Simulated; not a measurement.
# MgSi under changes of volume

One of the cells (17.707 Å³/atom); the others are scaled copies at fixed shape and fractional positions:

```xyz
4
Lattice="5.3304 -1.4828 0.0000 5.3304 1.4828 0.0000 -1.6527 0.0000 4.4806" Properties=species:S:1:pos:R:3 pbc="T T T"
Si    3.4431    0.0000    0.7096
Si    5.5650    0.0000    3.7710
Mg    0.6088    0.0000    1.4071
Mg    8.3993    0.0000    3.0735
```

The cell comes from a database or a generator and needn't be the stable form of this composition.

```yaml
Program: an electronic-structure code
Functional: r2SCAN
Potentials_or_basis: built-in PAW
Cutoff: "500 eV (not typed: the program's choice for these potentials)"
k_mesh: 9 × 9 × 6
Occupations: fermi-dirac, width 0.05 eV
Spin: no spin polarisation
```

```csv
volume (Å³/atom),energy over the lowest point (meV/atom),pressure (GPa),largest force (eV/Å)
16.645,?,?,?
16.999,3.06,2.2,0.137
17.353,0.00,0.6,0.178
17.707,0.16,-0.7,0.216
18.062,3.23,-2.0,0.251
18.416,8.90,-3.1,0.283
18.770,16.94,-4.1,0.312
```

Task: What does the run at 16.645 Å³/atom give?

Result: Energy over the lowest point 9.71 meV/atom; pressure 3.9 GPa; largest force 0.093 eV/Å.

Worked out: A Birch-Murnaghan fit of order 3 (a polynomial in V^(-2/3)) to the other rows has its minimum at 17.51 Å³/atom with B0 = V·E''(V) = 69 GPa and B' = 4.1 at fixed shape and positions, which overstates the stiffness. It gives 9.68 meV/atom at 16.645 Å³/atom, against the run's 9.71, and -dE/dV = 3.9 GPa, against 3.9.

Energies are extrapolated to zero smearing.

Caveats: the PAW data sets come from PBE, with cores solved anew for the run's functional, which leaves a small shift of forces and pressure.

Timing: 7 timed runs behind this (r2SCAN single point; inputs of 4 atoms) needed 9.2 to 12 s of wall time each (median 9.6 s), on 2 threads of Arm Neoverse V2. Launch command: `dft run input.yaml --threads 2 --pin off --max-ram 5632MiB --backend cpu --events-out ev --progress --plain --runs-dir out`. The hosts were shared, so the times are rough. The program was a development build.
